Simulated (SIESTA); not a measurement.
Runs of SIESTA 5.4.2 on In. It takes space group Im-3m (No. 229, cubic). Conventional cell: a = 3.765 Å, b = 3.765 Å, c = 3.765 Å, α = 90.00°, β = 90.00°, γ = 90.00°. In (site symmetry m-3m) has 8 In at 3.26 Å as nearest neighbours. This isn't the form of In at room conditions, which is tetragonal.

```tsv
level	potentials or basis	gap on the mesh (eV)	pressure (GPa)	relaxed volume (Å³/atom)
PBEsol	PseudoDojo 0.4 standard (PBEsol files), DZP (energy shift 0.003 Ry; two zetas on semicore shells)	none	-0.1	25.84
revPBE	PseudoDojo 0.4 standard (PBE files), DZP (energy shift 0.003 Ry; two zetas on semicore shells)	none	0.1	(b)
RPBE	PseudoDojo 0.4 standard (PBE files), DZP (energy shift 0.003 Ry; two zetas on semicore shells)	none	0.1	(a)
BLYP	PseudoDojo 0.4 standard (PBE files), DZP (energy shift 0.003 Ry; two zetas on semicore shells)	none	0.0	31.94
LDA	PseudoDojo 0.4 standard (LDA files), DZP (energy shift 0.003 Ry; two zetas on semicore shells)	none	-0.1	24.77
```

Alike in all rows: task relaxation of cell and atoms; no spin polarisation; cell relaxed; k mesh 7 × 7 × 7; smearing fermi-dirac 0.05 eV; grid cutoff 500 Ry; energy shift 0.003 Ry.

Question: Estimate the missing entries.

Answer: (a) 29.41; (b) 29.03.

Caveats: the basis of atomic orbitals isn't converged, which shifts pressures, moduli and gaps; the potentials were made for another functional, which shifts forces and pressure (some runs); the volume moved by over 15 % (some runs).

A k mesh can miss the band edges, and the runs leave out spin-orbit coupling on In.

A gap of «none» marks a metal or a gap under the smearing width.

Runs at the PBE level aren't shown here.

Wall-clock times: PBEsol cell relaxation, 1.9 min; LDA cell relaxation, 2.5 min; BLYP cell relaxation, 2.7 min; RPBE cell relaxation, 3.2 min; revPBE cell relaxation, 3.3 min. They ran on one thread of Intel Xeon Platinum 8175M (Skylake/Cascade Lake). Each time covers all that its run computed. The hosts were shared with other jobs, which can slow a run.
